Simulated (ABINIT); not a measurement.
Crystal: CsI.

```xyz
2
Lattice="4.5667 0.0000 0.0000 0.0000 4.5667 0.0000 0.0000 0.0000 4.5667" Properties=species:S:1:pos:R:3 pbc="T T T"
Cs    0.0000    0.0000    0.0000
I     2.2833    2.2833    2.2833
```

Base run:

```yaml
Program: ABINIT 10.8.3 (patched build)
Functional: LDA
Potentials_or_basis: PseudoDojo NC SR LDA v0.4.1 standard
Cutoff: 952 eV
k_mesh: 6 × 6 × 6
Occupations: fermi-dirac, width 0.05 eV
Spin: no spin polarisation
```

Its results: band gap on the k mesh 3.53 eV, indirect (least direct gap 3.61 eV); pressure -1.4 GPa.

Task: The run is repeated on the same cell with these changes: functional from LDA to PBEsol; potentials or basis from PseudoDojo NC SR LDA v0.4.1 standard to PseudoDojo NC SR PBEsol v0.4.1 standard. What comes out?

Result: Band gap on the k mesh 3.71 eV, indirect (least direct gap 3.80 eV); pressure -0.5 GPa.

Caveats: spin-orbit coupling is left out, which moves the levels of the heavy elements.

Wall time of the runs with 2 atoms in the input: PBEsol band structure, 2.8 min; LDA band structure, 2.8 min. They ran on one thread of Arm Neoverse V1. Launch command: `abinit run.abi > log 2>&1`. The times give a sense of scale, and aren't a controlled comparison. The hosts were shared with other jobs.
